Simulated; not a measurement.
The system is KFeF3.

```
Fe K F
1.0
     4.11980    0.00000    0.00000
     0.00000    4.11980    0.00000
     0.00000    0.00000    4.11980
Fe K F
1 1 3
Direct
  0.00000 0.00000 0.00000
  0.50000 0.50000 0.50000
  0.00000 0.00000 0.50000
  0.00000 0.50000 0.00000
  0.50000 0.00000 0.00000
```

| Property | Result |
| --- | --- |
| Program | unnamed code |
| Task | relaxation of cell and atoms |
| Functional | PBEsol |
| Potentials or basis | built-in PAW |
| Cutoff | 420 eV (not typed: the program's choice for these potentials) |
| k mesh | 5 × 5 × 5 |
| Occupations | fermi-dirac, width 0.05 eV |
| Spin | collinear spin, ferromagnetic start |
| Starting moments | [3.0, 0.0, 0.0, 0.0, 0.0] μB |

At the start: volume 13.98 Å³/atom.

Task: Where does the relaxation end?

Result: It ends after 6 steps and the volume is 13.62 Å³/atom (-2.6 %); space group Pm-3m (No. 221, to 0.05 Å); moment 4.00 μB per cell.

The path:
```tsv
step	energy change (eV)	largest force (eV/Å)	volume (Å³)
1	0.0000	0.0000	69.92
2	-0.0128	0.0000	68.84
3	-0.0164	0.0000	68.22
4	-0.0114	0.0000	68.22
5	-0.0118	0.0000	68.11
6	-0.0114	0.0000	68.11
```

Final structure:
```
CELL_PARAMETERS angstrom
4.08378 0.00000 0.00000
0.00000 4.08378 0.00000
0.00000 0.00000 4.08378
ATOMIC_POSITIONS crystal
Fe 0.00000 0.00000 0.00000
K 0.50000 0.50000 0.50000
F 0.00000 0.00000 0.50000
F 0.00000 0.50000 0.00000
F 0.50000 0.00000 0.00000
```

Caveat: the plane-wave basis is chosen anew once the cell has moved, so the energies of steps on either side of that aren't comparable; the pressure holds a Pulay correction of +0.6 GPa for the finite cutoff; a cell with one magnetic atom can't hold antiferromagnetic order, which such compounds often take; the PAW data sets come from PBE, with cores solved anew for the run's functional, which leaves a small shift of forces and pressure.

The PBEsol cell relaxation behind this (5 atoms in its input) took 21 s of wall time on 2 threads of AMD EPYC 7571, with a peak memory of 0.39 GiB. Command: `dft run input.yaml --threads 2 --pin off --max-ram 5632MiB --backend cpu --events-out ev --progress --plain --runs-dir out`. The host was shared with other jobs. The program was a development build.
